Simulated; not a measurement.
Clean, relaxed (110) surface of WS$_{2}$, space group R3m (No. 160) (top face towards +c; atoms held fixed, by place in the list: 1, 2, 3, 4, 5, 6):

```yaml
crystal:
  lattice:
    - [5.45181, 0.00000, 0.00000]
    - [1.81727, 6.37046, 0.00000]
    - [0.00000, 0.00000, 23.29521]
  atoms:
    - { symbol: W, position: [0.50067, 0.99799, 0.36488] }
    - { symbol: S, position: [0.75204, 0.24389, 0.36488] }
    - { symbol: S, position: [0.91599, 0.75203, 0.36488] }
    - { symbol: W, position: [0.00067, 0.99799, 0.43244] }
    - { symbol: S, position: [0.25204, 0.24389, 0.43244] }
    - { symbol: S, position: [0.41599, 0.75203, 0.43244] }
    - { symbol: W, position: [0.48970, 0.99799, 0.50107] }
    - { symbol: S, position: [0.75143, 0.23757, 0.50170] }
    - { symbol: S, position: [0.91137, 0.75861, 0.50172] }
    - { symbol: W, position: [0.00574, 0.99813, 0.57164] }
    - { symbol: S, position: [0.23487, 0.25439, 0.56670] }
    - { symbol: S, position: [0.40590, 0.74082, 0.56661] }
    - { symbol: W, position: [0.52401, 0.99721, 0.62357] }
    - { symbol: S, position: [0.73558, 0.24487, 0.63869] }
    - { symbol: S, position: [0.90152, 0.75118, 0.63903] }
```

Method: DFT PBEsol, scalar-relativistic, plane waves, PAW. Settings: cutoff 420 eV, Γ-centred mesh 5×4×1 on the computed 15-atom cell, Gaussian smearing of 0.05 eV; no spin polarisation. A dipole correction removes the field between periodic images along c.

With the adsorbate the run is spin-polarised, so any moments that the slab's own atoms take up count into E_ads.

E_ads counts from the clean slab and the free adsorbate (spin-polarised where it has unpaired electrons); negative means bound. With the adsorbate the cell is lengthened along c to keep the vacuum.

Q: Cl (atom) is put at the top (S) at (0.90, 0.75) site, one adsorbate per 34.7 Å². What structure does it relax to?

A: E_ads = -4.67 eV. Contacts: Cl–W 2.23 Å.

```xyz
16
Lattice="5.4518 0.0000 0.0000 1.8173 6.3705 0.0000 0.0000 0.0000 25.2952" Properties=species:S:1:pos:R:3 pbc="T T T"
W     4.5432    6.3576    8.5000
S     4.5432    1.5537    8.5000
S     6.3605    4.7908    8.5000
W     1.8173    6.3576   10.0738
S     1.8173    1.5537   10.0738
S     3.6345    4.7908   10.0738
W     4.5303    6.3563   11.6549
S     4.5283    1.5582   11.6381
S     6.3464    4.7835   11.6342
W     1.7728    6.3536   13.2148
S     1.7927    1.5343   13.2608
S     3.6088    4.8009   13.2530
W     4.6267    6.3474   14.7654
S     4.5047    1.5173   14.8174
S     6.3179    4.8031   14.8067
Cl    9.1967    6.3431   16.8108
```

Each end is the local minimum or symmetric point that its start leads to. The slab is only 6.3 Å thick, so the energies aren't converged with thickness.

The reference crystal is a form of WS2, which isn't its usual structure.

Cost: 2 runs of about 2.6 core-hours in all, on AMD EPYC 7R43 (Zen 3) (shared hosts).